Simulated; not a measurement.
Runs of the program on AgI. It takes space group Fm-3m (No. 225, cubic). Conventional cell: a = 6.169 Å, b = 6.169 Å, c = 6.169 Å, α = 90.00°, β = 90.00°, γ = 90.00°. I (site symmetry m-3m) has 6 Ag at 3.08 Å as nearest neighbours. Ag (site symmetry m-3m) is surrounded by 6 I at 3.08 Å.

```tsv
task	level	potentials or basis	spin	cell	k mesh	cutoff (eV)	gap on the mesh (eV)	pressure (GPa)	relaxed volume (Å³/atom)
relaxation of cell and atoms	revPBE	all-electron LAPW, scalar-relativistic	off	relaxed	8 × 8 × 8	-	0.94	0.0	30.71
relaxation of cell and atoms	PBE	all-electron LAPW, relativistic spinors	SOC, no magnetisation	relaxed	6 × 6 × 6	-	-	0.0	29.27
relaxation of cell and atoms	PBE	all-electron LAPW, scalar-relativistic	off	relaxed	6 × 6 × 6	-	0.73	0.0	29.23
relaxation of cell and atoms	BLYP	all-electron LAPW, scalar-relativistic	off	relaxed	8 × 8 × 8	-	0.90	0.0	(a)
band structure	PBE	all-electron LAPW, relativistic spinors	SOC, no magnetisation	as given	6 × 6 × 6	196	(b)	-0.1	-
single point	PBE	all-electron LAPW, scalar-relativistic	off	strain = 0.0	8 × 8 × 8	196	(d)	-0.2	-
relaxation of cell and atoms	PBEsol	all-electron LAPW, scalar-relativistic	off	relaxed	8 × 8 × 8	-	-	0.0	(c)
relaxation of cell and atoms	LDA	all-electron LAPW, scalar-relativistic	off	relaxed	8 × 8 × 8	-	-	0.0	25.66
```

Alike in all rows: smearing fermi-dirac 0.05 eV; basis error allowed 0.001 eV/atom.

Task: Fill in the values left out.

Result: (a) 32.19; (b) 0.49; (c) 26.81; (d) 0.74.

Caveats: spin-orbit coupling is left out, which moves the levels of the heavy elements (some runs).

A k mesh can miss the band edges, and rows without SOC leave out spin-orbit coupling on Ag, I.

Cost: 8 timed runs behind this (inputs of 2 atoms) took 8.2 to 93 s of wall time each (median 22 s), on one thread of Arm Neoverse V1. Among them: PBE single point, 8.2 s; PBE cell relaxation, 9.5 s; BLYP cell relaxation, 21 s; PBEsol cell relaxation, 24 s; PBE cell relaxation with spin-orbit coupling, 77 s; PBE band structure with spin-orbit coupling, 93 s. Each time covers all that its run computed. The hosts were shared with other jobs. The program was a development build.
